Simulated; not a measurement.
## Epitaxial strain in PdPt: moduli and critical thickness

The calculation used DFT PBEsol, scalar-relativistic, plane waves, PAW. Settings: 420 eV cutoff, 15×15×4 k-mesh, Gaussian smearing of 0.10 eV, no spin polarisation.

Starting point, cell and atoms relaxed:

```
CELL_PARAMETERS angstrom
2.74811 0.00000 0.00000
-1.37405 2.37993 0.00000
0.00000 0.00000 13.52913
ATOMIC_POSITIONS crystal
Pd 0.00000 0.00000 0.00000
Pd 0.66667 0.33333 0.33333
Pd 0.33333 0.66667 0.66667
Pt 0.66667 0.33333 0.83333
Pt 0.33333 0.66667 0.16667
Pt 0.00000 0.00000 0.50000
```

The a-b plane is strained alike in both directions, as on a substrate, while c and the atoms relax within the symmetry that the strain leaves. Stress is positive in compression; energies are free energies at the smearing used, per atom. In a metal the modulus and the response of c depend on the k mesh and the smearing, and in simple metals such as Al they can be off by tens of per cent.

Spin–orbit coupling is left out, which can shift energies with elements as heavy as these.

| strain (%) | c (Å) | σ in plane (GPa) | ΔE (meV/atom) |
| --- | --- | --- | --- |
| -6.0 | 14.3809 | 37.40 | 171.42 |
| -4.0 | 14.1129 | 20.51 | 66.19 |
| -2.0 | 13.8319 | 8.31 | 14.53 |
| +0.0 | 13.5291 | -0.01 | 0.00 |
| +2.0 | 13.2698 | -6.80 | 13.08 |
| +4.0 | 13.0218 | -11.78 | 47.89 |
| +6.0 | 12.7797 | -15.20 | 98.00 |

Problem. Get the biaxial modulus twice, from the stresses and from the energies of the innermost pair.

Solution. From stress: M = −Δσ/Δε = (8.31 − (-6.80)) / 0.040 = 378 GPa. Two in-plane directions each store σε/2, so the energy density is Mε²: M = (mean ΔE)/(V ε²) = 13.81 meV / (14.747 Å³ × 0.020²) × 0.16022 GPa Å³/meV = 375 GPa. The two agree.

Problem. How well does Mε², with M from the stresses, predict the outermost points?

Solution. 125.1 meV predicted against 171.4 computed at -6.0 %; 125.1 meV predicted against 98.0 computed at +6.0 %. Compression costs more than stretching, the usual sign of bonds that stiffen as they shorten.

Problem. How does c respond, and up to what thickness can a film with 1 % or 2 % misfit stay coherent on a thick substrate?

Solution. c answers with ε_c = −1.04 ε. In an isotropic solid that ratio is 2ν/(1 − ν), so ν = r/(2 + r) = 0.34. A film of thickness h stores Mε²h per area, 37.8 mJ/m² per nm at 1 %. The Matthews–Blakeslee balance for pure edge misfit dislocations, h = b/(8πf(1 + ν)) × (ln(h/b) + 1), with b taken as the in-plane vector a = 2.75 Å, solved by iteration, gives 2.7 nm at f = 1 % and 0.9 nm at 2 %. This is an isotropic estimate in which the moduli cancel; the real Burgers vector, glide system, anisotropy and slow kinetics can shift it by a factor of a few, mostly upward.

Wall-clock times with 6 atoms in the input, where recorded: PBEsol single point, 23 s; PBEsol cell relaxation (6 runs), 88 s to 1.7 min each. They ran on one thread (processor not recorded). The times give a sense of scale, and aren't a controlled comparison. The program was a development build.
